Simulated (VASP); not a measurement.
A run of VASP 6.6.1:

The input POSCAR:

```
InAs
1.0
    4.3113997005      0.0000000000      0.0000000000
   -2.1556998503      3.7337816665      0.0000000000
    0.0000000000      0.0000000000      7.0887855800
In As
2 2
Direct
    0.3333333333      0.6666666667      0.0005881400
    0.6666666667      0.3333333333      0.5005881400
    0.3333333333      0.6666666667      0.3749118600
    0.6666666667      0.3333333333      0.8749118600
```

INCAR.step1

```
SYSTEM = InAs
PREC = Accurate
ENCUT = 520
ISMEAR = -1
SIGMA = 0.05
LREAL = .False.
LASPH = .True.
NELM = 80
NBANDS = 26
GGA = PE
ALGO = Normal
EDIFF = 1E-4
LWAVE = .True.
LCHARG = .False.
```

Contents of INCAR.step2:

```
SYSTEM = InAs
PREC = Accurate
ENCUT = 520
EDIFF = 1E-6
ISMEAR = -1
SIGMA = 0.05
LREAL = .False.
LASPH = .True.
NELM = 80
ALGO = Normal
ISIF = 2
LWAVE = .False.
LCHARG = .False.
METAGGA = R2SCAN
LMIXTAU = .True.
IVDW = 12
VDW_S6 = 1.0
VDW_S8 = 0.78981345
VDW_A1 = 0.49484001
VDW_A2 = 5.73083694
NBANDS = 26
ISTART = 1
```

File KPOINTS:

```
Automatic mesh
0
Gamma
  7 7 4
  0 0 0
```

Potentials or basis: VASP PAW PBE potentials, release 64 (In_d, As).

Run with:

```sh
$ cat potpaw_PBE.64/In_d/POTCAR potpaw_PBE.64/As/POTCAR > POTCAR
$ cp INCAR.step1 INCAR
$ mpirun -np 1 vasp_std > vasp.out
$ cp INCAR.step2 INCAR
$ mpirun -np 1 vasp_std > vasp.out
```

Hardware: 1 thread of Intel(R) Xeon(R) Platinum 8488C (Sapphire Rapids), on a shared host.

How long does it take, and how much memory?

Run time: 3.4 min on 1 thread of Intel(R) Xeon(R) Platinum 8488C (Sapphire Rapids), on a shared host, peak memory 0.27 GiB. Counts: scf iterations 15, k points 24.
